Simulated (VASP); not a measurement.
Write the native input for VASP 6.6.1 that does the following.

```
Task                   : single point
Functional             : PBEsol
Potentials or basis    : VASP PAW PBE potentials, release 64 (Ge_d, S)
Cutoff                 : 520 eV
k mesh                 : 6 × 6 × 6
Occupations            : gaussian, width 0.1 eV
Spin                   : no spin polarisation
Dipole correction      : no
Further INCAR settings : ALGO = Fast; EDIFF = 1e-07; NBANDS = 28
```

The structure of GeS lies in POSCAR:

```
GeS
1.0
    1.9341189539     -5.5289978241      0.0000000000
    1.9341189539      5.5289978241      0.0000000000
    0.0000000000      0.0000000000      3.8617507100
Ge S
2 2
Direct
    0.8616998500      0.1383001500      0.2500000000
    0.1383001500      0.8616998500      0.7500000000
    0.6490967200      0.3509032800      0.2500000000
    0.3509032800      0.6490967200      0.7500000000
```

Measurements of this composition are mostly on another form, of space group No. 62.

The input as run:

INCAR

```
SYSTEM = GeS
ALGO     = Fast           ! electronic algorithm
EDIFF    = 1E-7           ! SCF threshold, eV
ENCUT    = 520            ! plane-wave cutoff, eV
GGA      = PS             ! functional
ISIF     = 2              ! what is computed and relaxed
ISMEAR   = 0              ! smearing method
LASPH    = .TRUE.         ! aspherical terms in the spheres
LCHARG   = .TRUE.         ! write CHGCAR
LELF     = .TRUE.         ! ELF
LREAL    = .FALSE.        ! projectors in reciprocal space
LVHAR    = .TRUE.       
LWAVE    = .FALSE.        ! write WAVECAR
NBANDS   = 28             ! bands
NELM     = 100            ! most SCF steps
PREC     = Accurate       ! precision mode
SIGMA    = 0.1            ! smearing width, eV
```

KPOINTS

```
k-points
0
G
  6 6 6
  0 0 0
```

Potentials or basis: VASP PAW PBE potentials, release 64 (Ge_d, S).

Run with:

```console
$ cat potpaw_PBE.64/Ge_d/POTCAR potpaw_PBE.64/S/POTCAR > POTCAR
$ mpirun -np 1 vasp_std > vasp.out
```

It gave:

| Quantity | Value |
| --- | --- |
| Pressure | -1.7 GPa |
| Largest force | 0.173 eV/Å |
| Band gap on the k mesh | 0.41 eV, indirect (least direct gap 0.97 eV) |

Caveat: the PAW data sets were made with another functional, which shifts forces and pressure a little.

Wall time 2.6 min on 1 thread of AMD EPYC 7R13 Processor (Zen 3), with other jobs on the host, peak memory 0.26 GiB.
